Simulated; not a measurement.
A first try at a relaxation followed by a look at the electronic structure of YHg, space group Pm-3m, using the Python package of the program (0.2.0).

Notebook, run cell by cell (the value of a cell's last expression is shown):

**Cell 1**
```python
import dft as az
import numpy as np
```

**Cell 2**
```python
def count_gap(report):
    # lowest empty less highest filled band, counting bands; zero where they overlap
    return max(report.get('gap_by_band_count_ev') or 0.0, 0.0)
```

**Cell 3**
```python
def configured(crystal, spacing):
    return (
        crystal.calculation()
        .pseudopotentials('paw')
        .functional('pbesol')
        .occupations('Gaussian')
        .basis(16 * az.Ha)
        .scf(conv_thr=100)
        .kpoints(spacing=spacing)
    )

vectors = np.array([
    [3.68, 0.0, 0.0],
    [0.0, 3.68, 0.0],
    [0.0, 0.0, 3.68],
])
crystal = (
    az.Lattice.of(vectors)
    .atom('Y', [0.5, 0.5, 0.5])
    .atom('Hg', [0.0, 0.0, 0.0])
)
```

**Cell 4**
```python
crystal.resolved().tree()['lattice']
```
Output:
```text
((3.68, 0.0, 0.0), (0.0, 3.68, 0.0), (0.0, 0.0, 3.68))
```

**Cell 5**
```python
relaxed = configured(crystal, 0.3).relax(cell=True, force_tolerance=0.01, max_steps=40).checkpoint(write='relax.run').run()
cell = np.asarray(relaxed.lattice.cell_ang)
print('relaxed edges (A):', np.linalg.norm(cell, axis=1).round(4), ' volume:', round(abs(np.linalg.det(cell)), 3), 'A^3')
for site in relaxed.lattice.sites:
    print(' ', site.symbol, np.round(site.position_frac, 4) + 0.0)
```
Output:
```text
Traceback (most recent call last):
  File "<cell 5>", line 1, in <module>
    relaxed = configured(crystal, 0.3).relax(cell=True, force_tolerance=0.01, max_steps=40).checkpoint(write='relax.run').run()
              ~~~~~~~~~~^^^^^^^^^^^^^^
  File "<cell 3>", line 8, in configured
    .scf(conv_thr=100)
     ~~~^^^^^^^^^^^^^^
TypeError: ScfStep.scf() got an unexpected keyword argument 'conv_thr'
```

Find the fault and give the corrected session.

The fault: the step has no keyword conv_thr; its name for that setting is tolerance, and without it the default holds. The correction:

```diff
--- before
+++ after
@@
         .basis(16 * az.Ha)
-        .scf(conv_thr=100)
         .kpoints(spacing=spacing)
```

Notebook, run cell by cell (the value of a cell's last expression is shown):

(earlier cells as before)

```python
def configured(crystal, spacing):
    return (
        crystal.calculation()
        .pseudopotentials('paw')
        .functional('pbesol')
        .occupations('Gaussian')
        .basis(16 * az.Ha)
        .kpoints(spacing=spacing)
    )

vectors = np.array([
    [3.68, 0.0, 0.0],
    [0.0, 3.68, 0.0],
    [0.0, 0.0, 3.68],
])
crystal = (
    az.Lattice.of(vectors)
    .atom('Y', [0.5, 0.5, 0.5])
    .atom('Hg', [0.0, 0.0, 0.0])
)
```

```python
crystal.resolved().tree()['lattice']
```

    ((3.68, 0.0, 0.0), (0.0, 3.68, 0.0), (0.0, 0.0, 3.68))

```python
relaxed = configured(crystal, 0.3).relax(cell=True, force_tolerance=0.01, max_steps=40).checkpoint(write='relax.run').run()
cell = np.asarray(relaxed.lattice.cell_ang)
print('relaxed edges (A):', np.linalg.norm(cell, axis=1).round(4), ' volume:', round(abs(np.linalg.det(cell)), 3), 'A^3')
for site in relaxed.lattice.sites:
    print(' ', site.symbol, np.round(site.position_frac, 4) + 0.0)
```

    relaxed edges (A): [3.6638 3.6638 3.6638]  volume: 49.18 A^3
      Y [0.5 0.5 0.5]
      Hg [0. 0. 0.]

```python
final = az.Crystal.from_checkpoint('relax.run')
out = configured(final, 0.22).functional('lda').stress().band_table().density_of_states(energy_step=0.05).run()
r = out.report

out.unlabelled_reasons
```

    DeckWarning: crystal.checkpoint: the structure is that of relax.run, a `relax` run, at its step 3: its result, under pbesol at a charge of 0 e; 2 atoms read, 0 with a starting moment [...]
    ['no_forces']

```python
r['mixing_algorithm'], r['preconditioner'], r['eigensolver']
```

    ('MSR1', 'Kerker', 'band_cg')

```python
r['published_state_doubts']
```

    []

```python
dos = out.density_of_states()
print(f'pressure at the relaxed cell {np.trace(r["stress_gpa"]) / 3:.3f} GPa, gap by band count {count_gap(r):.3f} eV')
if count_gap(r) == 0:
    print('states/eV at the Fermi level:', round(float(np.interp(dos.fermi_ev, dos.energies_ev, dos.spin_summed_g_bin_mean_per_ev)), 3))
```

    pressure at the relaxed cell -2.381 GPa, gap by band count 0.000 eV
    states/eV at the Fermi level: 2.335

Notes:
- An absolute Fermi energy rests on an arbitrary zero of the periodic potential and has no direct meaning.
- A gap by band count of zero or less means overlapping bands, a metal, and at an odd count of electrons it is no gap at all.
- The starting cell is as deposited in a crystallographic database; the results hold for this polymorph, which needn't be the stable one.
- Gaps and levels are Kohn-Sham values on a finite set of k-points, without spin-orbit coupling.
- Warnings are shown shortened and without file and line.
- Where the second run takes another functional or mesh than the relaxation, its pressure isn't zero; pressure is positive in compression.
- The computed bands are complete only to about 3.5 eV above the Fermi level; beyond that the density of states is undercounted.
- Wall time of the script: 3.9 s on 1 thread of Intel(R) Xeon(R) 6975P-C (Granite Rapids), with other jobs on the host, peak memory 0.45 GiB.

(Lines on the test bed's own set-up are left out of the output.)
